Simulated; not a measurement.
A run of the program is set up as follows.

Contents of input.yaml:

```yaml
crystal:
  lattice:
    - [-1.88855, 1.88855, 6.68955]
    - [1.88855, -1.88855, 6.68955]
    - [1.88855, 1.88855, -6.68955]
  atoms:
    - { symbol: Tl, position: [-0.001753, -0.006888, -0.012262] }
    - { symbol: Cu, position: [0.247346, 0.748262, 0.495633] }
    - { symbol: Cu, position: [0.744742, 0.262696, 0.508785] }
    - { symbol: S, position: [0.639079, 0.65553, 0.01333] }
    - { symbol: S, position: [0.358414, 0.354068, -0.006914] }
hamiltonian:
  xc: pbe
  pseudopotentials: { kind: paw }
kpoints:
  mp_grid: { grid: [10, 10, 10] }
scf:
  occupations: { method: fermi_dirac, width: 0.05 }
output:
  forces: true
  stress: true
  eigenvalues: true
```

Potentials or basis: built-in PAW.

Run with:

```sh
$ dft run input.yaml --threads 2 --pin off --max-ram 5120MiB --backend cpu --events-out ev --progress --plain --runs-dir out
```

What does it give for the band gap on the k mesh?

None (metal or under the smearing width).

What does it give for the largest force?

0.709 eV/Å.

What does it give for the pressure?

-0.3 GPa.

Forces in eV/Å, atoms in the order of the input:
```
Tl   0.037  0.004 -0.053
Cu   0.072 -0.005  0.037
Cu  -0.099  0.033  0.058
S   -0.126 -0.009  0.657
S    0.116 -0.023 -0.699
```

Caveat: the run has no spin polarisation. Spin-orbit coupling is left out, which matters for the levels of Tl.

Run time: the PBE single point behind this (5 atoms in its input) took 85 s on 2 threads of Arm Neoverse V1, with a peak memory of 1.3 GiB. The host was shared, and the program was a development build.
